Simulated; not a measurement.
**ZrAl3: enthalpy under pressure, worked through**

Method: DFT PBE, scalar-relativistic, plane waves, PAW. Settings: 420 eV cutoff, 16×16×16 k-mesh, Gaussian smearing of 0.10 eV, no spin polarisation.

Reference structure (relaxed):

```
CELL_PARAMETERS angstrom
-1.98002 1.98002 4.51063
1.98002 -1.98002 4.51063
1.98002 1.98002 -4.51063
ATOMIC_POSITIONS crystal
Zr 0.00000 0.00000 0.00000
Al 0.50000 0.50000 0.00000
Al 0.75000 0.25000 0.50000
Al 0.25000 0.75000 0.50000
```

Cell and atoms were relaxed at each target pressure within the start's symmetry (I4/mmm), at zero temperature; other phases can be more stable under pressure. H = E + PV with P the target; E is the free energy at the smearing used, whose derivative the pressure is, per atom and counted from zero pressure.

```csv
P (GPa),V (Å³/atom),E − E0 (meV),H − H0 (meV)
0,17.684,0.0,0.0
2,17.355,2.0,218.7
5,16.912,11.6,539.4
10,16.279,41.0,1057.0
20,15.281,133.0,2040.5
40,13.884,388.6,3854.8
```

Thermodynamics gives dH/dP = V along a relaxed path. Integrate V over P by the trapezoid rule and compare with the computed enthalpies.

With 1 eV/Å³ = 160.22 GPa, each step adds the mean volume times ΔP / 160.22:
```tsv
P (GPa)	∫V dP (meV)	H − H0 (meV)	difference (meV)
2	218.7	218.7	0.0
5	539.5	539.4	0.1
10	1057.4	1057.0	0.4
20	2042.3	2040.5	1.8
40	3862.6	3854.8	7.8
```

V(P) curves upward, so the trapezoid rule runs high; integrating a smooth curve through the same points puts that excess at about 8.0 meV at 40 GPa, against the 7.8 meV found.

At 40 GPa, how much of the enthalpy change is stored energy and how much is the PV term?

E rises by 389 meV/atom and PV is 40 × 13.884 / 160.22 = 3466 meV/atom, so PV makes 90 % of ΔH. So between rival structures at high pressure a small difference in volume can outweigh the difference in energy: 1 % of this volume is worth 34.7 meV/atom at this pressure.

What bulk modulus do the lowest pressures give?

From the pressures that the runs reached, -2.00 GPa (18.050 Å³) and 2.00 GPa (17.355 Å³), B = −ΔP/Δln V = 4.00 / 0.0392 = 102 GPa, a mean over that range.

Run times: 7 of the runs behind this (inputs of 4 atoms) took 38 to 55 s of wall time each (median 45 s), on one thread of Intel Xeon 6975P-C (Granite Rapids). Among them: PBE cell relaxation, 55 s. Launch command: `dft run input.yaml --threads 1 --pin off --max-ram 2560MiB --backend cpu --events-out ev --progress --plain --runs-dir out`. The hosts were shared, and the program was a development build.
